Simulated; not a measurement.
## Relativistic treatment of YSe

```
Y Se
1.0
     0.00000    2.87500    2.87500
     2.87500    0.00000    2.87500
     2.87500    2.87500    0.00000
Y Se
1 1
Direct
  0.00000 0.00000 0.00000
  0.50000 0.50000 0.50000
```

Atoms are numbered in the order listed.

The cell is COD entry 1527462, as deposited and not checked against the literature; nothing was relaxed.

Spin polarisation is left out, and whether a magnetic state lies lower isn't shown here.

One fixed cell is solved with PBE by LAPW (all electrons) under different relativistic treatments. Pressure is positive in compression.

Numerical set-up: a Γ-centred 7×7×7 k mesh, Fermi–Dirac smearing of 0.03 eV, basis error target 0.25 meV/atom, no spin polarisation.

| setting | P (GPa) |
| --- | --- |
| scalar-relativistic | 0.89 |
| non-relativistic | ? |
| with spin–orbit coupling | 0.88 |
| scalar-relativistic, inner shells corrected to Dirac | 0.89 |

Give the missing entry: row "non-relativistic", column "P (GPa)".

1.47.

Run times: 4 timed runs behind this (inputs of 2 atoms) took 8.4 s to 1.9 min of wall time each, on one thread of Arm Neoverse V1 (where recorded). Some hosts were shared with other jobs. The program was a development build.
